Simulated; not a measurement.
**A plane-wave run on Ba$_{2}$SrIrO$_{6}$**

Input file of the program:

```yaml
crystal:
  lattice:
    - [6.06407, 0.0, 0.0]
    - [2.987931, 5.276858, 0.0]
    - [2.987931, 1.741812, 4.981092]
  atoms:
    - { symbol: Ir, position: [0.5, 0.5, 0.5] }
    - { symbol: O, position: [0.7222, 0.7222, 0.2747] }
    - { symbol: O, position: [0.2747, 0.7222, 0.7222] }
    - { symbol: O, position: [0.7222, 0.2747, 0.7222] }
    - { symbol: O, position: [0.2778, 0.2778, 0.7253] }
    - { symbol: O, position: [0.2778, 0.7253, 0.2778] }
    - { symbol: O, position: [0.7253, 0.2778, 0.2778] }
    - { symbol: Ba, position: [0.2505, 0.2505, 0.2505] }
    - { symbol: Ba, position: [0.7495, 0.7495, 0.7495] }
    - { symbol: Sr, position: [0.0, 0.0, 0.0] }
  symmetry: { tolerance: 0.0003 }
kpoints:
  mp_grid: { grid: [7, 7, 7], shift: [0, 0, 0] }
  band_path:
    path:
      - [0.0, 0.0, 0.0]
      - [0.5, 0.5, 0.5]
      - [0.74816845, 0.25183155, 0.5]
      - [0.5, -0.25183155, 0.25183155]
      - [0.5, 0.0, 0.0]
      - [0.0, 0.0, 0.0]
      - [0.37591578, -0.37591578, 0.0]
      - [0.62408422, 0.0, 0.37591578]
      - [0.5, 0.0, 0.5]
      - [0.0, 0.0, 0.0]
    npoints: 6
magnetization:
  spin_polarized: false
scf:
  occupations: { method: fermi_dirac, width: 0.0729 }
  lower_state_search: "off"
  max_iter: 200
hamiltonian:
  pseudopotentials: { kind: paw }
  xc: pbe
basis:
  ecutwfc: 420
  fft_grid_basis: typed
output:
  forces: true
  stress: true
  eigenvalues: true
  bader: true
  populations: true
  elf: true
  write_potential: true
  volumetric_format: npy
  dos:
    e_range: [-12, 8]
    de: 0.05
    projected: { site_lists: { Ba: [Ba], Ir: [Ir], O: [O], Sr: [Sr] } }
checkpoint:
  read: saved_state
```

The run starts from an earlier solution of this cell. 

Excerpt of what it printed:

```
Warning: crystal.lattice misses the space group found at crystal.symmetry.tolerance 3.0e-4 in a digit that the deck types, which is why this is a warning: making the lattice exact moves one of its numbers by a whole unit of that number's last typed decimal, or more. The operation that it misses by the most changes a squared length by the fraction 1.67e-6.
Pseudopotentials: kind: paw
Pseudopotential: Ir, paw, valence charge 17, recommended cutoff 420 eV (normal), Ir.paw
Pseudopotential: O, paw, valence charge 6, recommended cutoff 420 eV (normal), O.paw
Pseudopotential: Ba, paw, valence charge 10, recommended cutoff 420 eV (normal), Ba.paw
Pseudopotential: Sr, paw, valence charge 10, recommended cutoff 420 eV (normal), Sr.paw
Functional definition: PBE
  exchange = pbe_x(kappa = kappa, mu = beta*pi^2/3)
  correlation = pbe_c(beta = beta)
Crystal: 10 atoms, lattice volume = 159.391 Å³
Basis set: ecut = 420 eV, 3131 PW (Γ), exchange–correlation on 90×90×90 points (8 copies of the dense FFT grid, shifted against one another)
Bands: 52, of which v1, the nominal top of the filled ones, is band 42 counted from 1 (41 counted from 0)
Symmetry: 12 space group operations
Space group: R-3m (ITA 166), of the structure as read, at distance tolerance 1.6e-3 Å
k-points: 44 of 343
Initial density: read from a saved state, or passed on in memory by an earlier SCF of this step, an earlier step, the calling program or the single point that the run made first
Functional: x = pbe(κ = 0.804, μ = 0.2195), c = pbe(β = 0.0667)
SCF iter   1: F=—  Δρ=5.08e-4  dr2=3.44e-4
SCF iter   2: F=—  Δρ=2.62e-4  dr2=1.22e-4
SCF iter   3: F=—  Δρ=7.35e-5  dr2=1.70e-5
SCF iter   4: F=—  Δρ=2.90e-5  dr2=1.03e-6
SCF iter   5: F=—  Δρ=1.26e-5  dr2=2.23e-7
SCF iter   6: F=-30788.8258 eV  Δρ=3.51e-6  dr2=3.83e-8
Free energy (F): -30788.8258 eV
Harris-Foulkes:  -30788.8258 eV  (|F-HF|=1.90e-9)
Internal energy: -30788.6670 eV  (E = F + TS)
E sigma→0 (E₀):  -30788.7464 eV
Entropy (-TS):   -0.1588 eV (-15.882 meV/atom)
Fermi energy:    10.0905 eV
--- Per-component energies (eV) ---
  E_band       = -409.5546
  E_kinetic    = 2253.1890
  E_local      = -5883.9079  (includes V_loc(G=0)·N_el)
  E_nonlocal   = 675.7740
  E_hartree    = 2200.1743
  E_xc         = -1222.5605
  E_vxc        = -1301.3604  (∫ρ·V_xc dr)
  E_paw        = -23314.6595  (= ΣΔE_a)
  E_vpaw       = -553.6154  (= ΣTr[D̂ρ^β])
  E_aug_tail   = 0.0145  (compensation charges beyond the density's cutoff)
  E_ewald      = -5496.6908
  E_smearing   = -0.1588  (= −TS)
--- Forces (eV/Å), atoms counted from 1 ---
  atom   1  Ir     0.0000     0.0000     0.0000
  atom   2  O      0.6360     0.3708    -0.2984
  atom   3  O      0.1747     0.6319     0.4485
  atom   4  O      0.6360    -0.1593     0.4485
  atom   5  O     -0.6360    -0.3708     0.2984
  atom   6  O     -0.6360     0.1593    -0.4485
  atom   7  O     -0.1747    -0.6319    -0.4485
  atom   8  Ba    -0.0286    -0.0167    -0.0118
  atom   9  Ba     0.0286     0.0167     0.0118
  atom  10  Sr     0.0000     0.0000     0.0000
--- Stress (GPa, compression-positive) ---
        2.5145       0.6210       0.4407
        0.6210       1.8112       0.2569
        0.4407       0.2569       1.6315
  P = ⅓ Tr σ = 1.9857 GPa (19.857 kbar)
--- Löwdin populations: 10 sites ---
  site symbol       q [e]
     0     Ir     15.1594
     1      O      6.9858
     2      O      6.9858
     3      O      6.9858
     4      O      6.9858
     5      O      6.9858
     6      O      6.9858
     7     Ba      8.2836
     8     Ba      8.2836
     9     Sr      8.2881
  spilling = 0.0129 (of n_electrons = 83.0000)
--- Bader charges: 10 sites ---
  site symbol  charge [e]  shift [e]
     0     Ir      2.1698     0.0049
     1      O     -1.1333     0.0007
     2      O     -1.1333     0.0007
     3      O     -1.1333     0.0007
     4      O     -1.1333     0.0007
     5      O     -1.1333     0.0007
     6      O     -1.1333     0.0007
     7     Ba      1.5524     0.0000
     8     Ba      1.5524     0.0000
     9     Sr      1.5255     0.0004
```

Origin: a database entry at a rescaled volume. Caveats: many states at the Fermi level without spin polarisation, so a magnetic state may lie lower.

Run time: the run behind this (10 atoms in its input) took 2 min on one thread (processor not recorded). The program was a development build.
